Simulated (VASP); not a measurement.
Input of a VASP 6.6.1 run:

Contents of INCAR:

```
ALGO = Normal ; EDIFF = 1E-7
ENCUT = 520 ; GGA = PE
ISIF = 2 ; ISMEAR = -1
LASPH = True ; LCHARG = True
LELF = True ; LREAL = False
LVHAR = True ; LWAVE = False
NBANDS = 26 ; NELM = 100
PREC = Accurate ; SIGMA = 0.05
```

KPOINTS

```
k-points
0
Gamma
  6 6 6
```

File POSCAR:

```
ScAl2
1.0
    0.0000000000      3.7776526849      3.7776526849
    3.7776526849      0.0000000000      3.7776526849
    3.7776526849      3.7776526849      0.0000000000
Sc Al
2 4
Direct
    0.2620830000      0.2545210000      0.2472990000
    0.0126500000      0.0013000000     -0.0072180000
    0.6102530000      0.6270770000      0.1262230000
    0.6230700000      0.1299610000      0.6124210000
    0.1202950000      0.6291400000      0.6264250000
    0.6267990000      0.6142260000      0.6316400000
```

Potentials or basis: VASP PAW PBE potentials, release 64 (Sc_sv, Al).

The run is started by

```sh
$ cat potpaw_PBE.64/Sc_sv/POTCAR potpaw_PBE.64/Al/POTCAR > POTCAR
$ mpirun -np 1 vasp_std > vasp.out
```

Q: What does it give for the largest force?

A: 0.510 eV/Å.

Q: Estimate the band gap on the k mesh.

A: None (metal or under the smearing width).

Q: Predict the pressure.

A: 1.4 GPa.

Forces in eV/Å, atoms in the order of the input:
```
Sc  -0.108 -0.245 -0.360
Sc   0.120 -0.149 -0.249
Al   0.009  0.174  0.479
Al  -0.005  0.350 -0.125
Al   0.042  0.089  0.040
Al  -0.058 -0.219  0.214
```

Timing: the PBE single point behind this (6 atoms in its input) took 3.9 min (wall time) on one MPI rank of Intel Xeon Platinum 8559C (Emerald Rapids). The host was shared with other jobs.
